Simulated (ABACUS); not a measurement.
SrAlGeH:

```
Sr Ge Al H
1.0
     4.26579    0.00000    0.00000
    -2.13290    3.69428    0.00000
     0.00000    0.00000    4.96727
Sr Ge Al H
1 1 1 1
Direct
  0.33333 0.66667 0.00460
  0.66667 0.33333 0.56130
  0.00000 0.00000 0.45805
  0.00000 0.00000 0.10525
```

The cell comes from a database or a generator and needn't be the stable form of this composition.

- Program: ABACUS 3.10.1
- Task: single point
- Functional: PBE
- Potentials or basis: PseudoDojo NC SR 0.4.1 PBE standard
- Cutoff: 1075 eV
- Density cutoff: 4299 eV
- Basis: plane waves
- k mesh: 7 × 7 × 6
- Occupations: fermi-dirac, width 0.05 eV
- Spin: no spin polarisation

On this cell: pressure 0.1 GPa; largest force 0.044 eV/Å; band gap on the k mesh 0.70 eV, indirect (least direct gap 1.35 eV).

The same run follows on a disturbed copy (atoms moved at random, drawn with an rms of 0.05 Å):

```
Sr Ge Al H
1.0
     4.26579    0.00000    0.00000
    -2.13290    3.69428    0.00000
     0.00000    0.00000    4.96727
Sr Ge Al H
1 1 1 1
Direct
  0.34712 0.67804 0.00140
  0.67034 0.33584 0.56116
  0.99609 0.99917 0.45421
  0.98775 0.99032 0.10030
```

What does the disturbed cell give?

The energy moves by +3.7 meV/atom; pressure 0.2 GPa; largest force 0.264 eV/Å; band gap on the k mesh 0.68 eV, indirect (least direct gap 1.29 eV).

Forces on the atoms (eV/Å):
```
Sr  -0.179 -0.170 -0.045
Ge  -0.186 -0.089 -0.041
Al   0.232  0.125  0.002
H    0.133  0.134  0.084
```

Stress tensor (GPa, compression positive):
```
 0.31  0.01 -0.16
 0.01  0.16 -0.17
-0.16 -0.17  0.04
```

Caveats: an odd mesh through Γ misses points on the zone boundary, where band edges often lie.

Run times: of two timed runs behind this (PBE single point; inputs of 4 atoms), the shorter took 15 s of wall time and the longer 45 s, on 4 MPI ranks of Intel Xeon Platinum 8559C (Emerald Rapids). Launch command: `OMP_NUM_THREADS=1 mpirun -np 4 abacus > log`. The hosts were shared with other jobs, which can slow a run.
